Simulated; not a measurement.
What is wrong with this input? (Ge2Pt)

Someone meant to compute Ge2Pt with PBE, plane waves and PAW and wrote this input.

```yaml
crystal:
  lattice:
    - [5.779, 0.0, 0.0]
    - [0.0, 6.197, 0.0]
    - [0.0, 0.0, 2.914]
  atoms:
    - { symbol: Ge, position: [0.17, 0.625, 0.0] }
    - { symbol: Ge, position: [0.83, 0.375, 0.0] }
    - { symbol: Ge, position: [0.33, 0.125, 0.5] }
    - { symbol: Ge, position: [0.67, 0.875, 0.5] }
    - { symbol: Pt, position: [0.0, 0.0, 0.0], spin: 2.0 }
    - { symbol: Pt, position: [0.5, 0.5, 0.5] }
basis:
  ecutwfc: 420
kpoints:
  mp_grid: { grid: [6, 6, 12] }
hamiltonian:
  xc: pbe
scf:
  occupations: { method: gaussian, width: 0.1 }
output:
  forces: true
  stress: true
  eigenvalues: true
  populations: true
magnetization:
  spin_polarized: false
```

Command:

```bash
dft run input.yaml --threads 1 --pin off --max-ram 2560MiB --backend cpu --events-out ev --progress --plain --runs-dir out
```

The program printed:

```text
Error: inconsistent input (magnetization.spin_polarized): false but per-atom `spin:`, `per_species`, `initial_magnetization`, `magnetic_field`, or `spin_locking` is set
```

Problem. What is the cause?
A. A relaxation cut at too few steps
B. A smearing wider than the gap allows
C. An SCF threshold too tight for the iterations allowed
D. An unconverged density accepted at the iteration limit
E. Starting moments without spin polarisation

Solution. E. Moments need two spin channels. The cure is the moments removed, as this run is meant to be without spin (a magnetic crystal would need spin polarisation switched on instead).

Mended input, as a difference:

```diff
 crystal:
   atoms:
-    - { symbol: Pt, position: [0.0, 0.0, 0.0], spin: 2.0 }
+    - { symbol: Pt, position: [0.0, 0.0, 0.0] }
-magnetization:
-  spin_polarized: false
```

With the mended input the run converges and gives no gap, a largest force of 0.350 eV/Å.

The mended run took 37 s on 1 thread of Intel(R) Xeon(R) Processor @ 2.70GHz, with other jobs on the host, peak memory 0.69 GiB.